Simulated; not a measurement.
**How far is PAW off for TiPd?**

```yaml
crystal:
  lattice:
    - [3.16004, 0.00000, 0.00000]
    - [0.00000, 3.16004, 0.00000]
    - [0.00000, 0.00000, 3.20756]
  atoms:
    - { symbol: Ti, position: [0.50000, 0.50000, 0.50000] }
    - { symbol: Pd, position: [0.00000, 0.00000, 0.00000] }
```

Atom numbers follow the list: Ti1, Pd2.

Structure from Materials Project entry mp-11546 (possibly hypothetical), not relaxed further. The listed cell was then made from it by scaling, straining or moving an atom.

Spin polarisation is left out, and whether a magnetic state lies lower isn't shown here.

All numbers are computed: DFT, LDA, PAW with the program's default frozen-core files, scalar-relativistic; DFT, LDA, all-electron PAW with datasets made for the crystal, scalar-relativistic; DFT, LDA, all-electron LAPW, scalar-relativistic.

For PAW: a Γ-centred 13×13×13 k mesh, Fermi–Dirac smearing of 0.05 eV, cutoff 420 eV, no spin polarisation; the PAW files were made with PBE, and the program remakes their frozen cores for this functional. The crystal-made all-electron datasets (AE datasets) take a cutoff of 260 eV at this cell. LAPW targets a basis error of 0.5 meV/atom. The runs share mesh, smearing and spin set-up. Plane-wave (PAW) pressures include the program's estimate of the Pulay term.

Stress and pressure are positive in compression.

The change that made this cell: z strained by +1 % at fixed volume.

| quantity | PAW | AE datasets | LAPW |
| --- | --- | --- | --- |
| pressure (GPa) | -11.05 | -11.06 | -11.06 |
| stress xx (GPa) | -11.13 | -11.14 | -11.14 |
| stress zz (GPa) | -10.89 | -10.90 | -10.90 |

PAW's pressure differs from the LAPW value by about 0.01 GPa or less.

Time and hardware: 3 timed runs behind this (inputs of 2 atoms) took 3.5 to 30 s of wall time each, on one thread (processor not recorded). The program was a development build.
